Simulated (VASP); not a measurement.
Input of a VASP 6.6.1 run:

Contents of INCAR:

```
SYSTEM = BaO2
ALGO = Normal
EDIFF = 1E-6
EDIFFG = -0.01
ENCUT = 520
GGA = PE
IBRION = 2
ISIF = 3
ISMEAR = 0
LASPH = .TRUE.
LCHARG = .FALSE.
LREAL = .FALSE.
LWAVE = .FALSE.
NELM = 120
NSW = 90
PREC = Accurate
SIGMA = 0.1
```

File KPOINTS:

```
k-points
0
G
  10 10 10
  0 0 0
```

Contents of POSCAR:

```
BaO2
1.0
   -1.9008000000      1.9008000000      3.3893000000
    1.9008000000     -1.9008000000      3.3893000000
    1.9008000000      1.9008000000     -3.3893000000
Ba O
1 2
Direct
    0.0000000000      0.0000000000      0.0000000000
    0.3907000000      0.3907000000      0.0000000000
    0.6093000000      0.6093000000      0.0000000000
```

Potentials or basis: VASP PAW PBE potentials, release 64 (Ba_sv, O).

The run is started by

```console
$ cat potpaw_PBE.64/Ba_sv/POTCAR potpaw_PBE.64/O/POTCAR > POTCAR
$ mpirun -np 1 vasp_std > vasp.out
```

**Question.** Estimate the band gap on the k mesh.

**Answer.** 2.25 eV, direct.

**Question.** What does it give for the relaxed volume?

**Answer.** 17.36 Å³/atom.

**Question.** Estimate the relaxed cell.

**Answer.** a = 4.431 Å, b = 4.431 Å, c = 4.431 Å, α = 128.31°, β = 128.31°, γ = 76.12°.

Final structure:
```
Ba O
1.0
    -1.93162    1.93162    3.48898
     1.93162   -1.93162    3.48898
     1.93162    1.93162   -3.48898
Ba O
1 2
Direct
  0.00000 0.00000 0.00000
  0.39228 0.39228 0.00000
  0.60772 0.60772 0.00000
```

Caveat: spin-orbit coupling is left out, which moves the levels of the heavy elements. PBE usually gives volumes a little too large and moduli too small.

Run time: the PBE cell relaxation behind this (3 atoms in its input) took 3.7 min of wall time on one MPI rank of Intel Xeon 6975P-C (Granite Rapids). The host was shared, so the time is rough.
